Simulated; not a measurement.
**Notes on ZrMo$_{2}$**

```xyz
6
Lattice="0.0000 3.7908 3.7908 3.7908 0.0000 3.7908 3.7908 3.7908 0.0000" Properties=species:S:1:pos:R:3 pbc="T T T"
Mo    4.7385    4.7385    4.7385
Mo    4.7385    2.8431    2.8431
Mo    2.8431    2.8431    4.7385
Mo    2.8431    4.7385    2.8431
Zr    0.0000    0.0000    0.0000
Zr    1.8954    1.8954    1.8954
```

The numbers come from plane-wave PAW DFT: PBE, no spin polarisation, 420 eV, 8×8×8 Γ-centred k points, fermi-dirac occupations (width 0.1 eV). Nothing was relaxed.

- Formation energy: -0.14 eV an atom against the elements' usual phases (free molecules for gases, crystals otherwise, with no correction for O₂ or N₂), so it is bound against them; other compounds may still compete. Relaxing would lower it.
- Stress: The pressure is 2.2 GPa (compression positive), so with the atoms held at these fractions the cell would first expand.
- Electronic structure: It is a metal, with about 3.6 states/eV a cell as the mean within 0.25 eV of the Fermi level, mostly Mo d (56 %) and Zr d (29 %).
- Contacts: Mo–Mo at 2.68 Å: least valence density 0.40 e/Å³ and ELF 0.26 there. Mo–Zr at 3.14 Å: least valence density 0.20 e/Å³ and ELF 0.25 there. Zr–Zr at 3.28 Å: least valence density 0.14 e/Å³ and ELF 0.16 there. These are pseudo-fields; inside the PAW spheres they differ from the all-electron ones.
- Forces: The forces vanish by the symmetry of the sites.
- Charges: Bader charges in e: Zr +1.27, Mo -0.64. In the mean Zr gives up most and Mo takes most.

Origin: a database entry at a rescaled volume.

The run behind this (6 atoms in its input) took 40 s of wall time on one thread (processor not recorded). The program was a development build.
